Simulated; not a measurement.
NbB2:

```
Nb B
1.0
     3.08600    0.00000    0.00000
    -1.54300    2.67255    0.00000
     0.00000    0.00000    3.30600
Nb B
1 2
Direct
  0.00000 0.00000 0.00000
  0.66667 0.33333 0.50000
  0.33333 0.66667 0.50000
```

Base run:

```yaml
Program: an electronic-structure code
Functional: PBEsol
Potentials_or_basis: built-in PAW
Cutoff: "420 eV (not typed: the program's choice for these potentials)"
k_mesh: 10 × 10 × 8
Occupations: fermi-dirac, width 0.05 eV
Spin: no spin polarisation
```

Its results: band gap on the k mesh none (metal or under the smearing width); pressure 0.5 GPa.

The run is repeated on the same cell with these changes: functional from PBEsol to LDA; hubbard terms from none to Nb d U = 7 eV; hubbard projectors from none to ortho-atomic (the default). What comes out?

Band gap on the k mesh none (metal or under the smearing width); pressure -2.7 GPa.

Several settings changed at once, so the effect can't be laid on one alone.

Caveats: the PAW data sets come from PBE, with cores solved anew for the run's functional, which leaves a small shift of forces and pressure; U without spin polarisation on a metal has little footing (some runs); the U is typed as a test and isn't derived for this compound (some runs).

Wall-clock times with 3 atoms in the input: PBEsol band structure, 2.9 s; LDA+U band structure, 5.5 s. They ran on 2 threads of Arm Neoverse N1. Launch command: `dft run input.yaml --threads 2 --pin off --max-ram 5120MiB --backend cpu --events-out ev --progress --plain --runs-dir out`. This isn't a like-for-like benchmark. The hosts were shared, and the program was a development build.
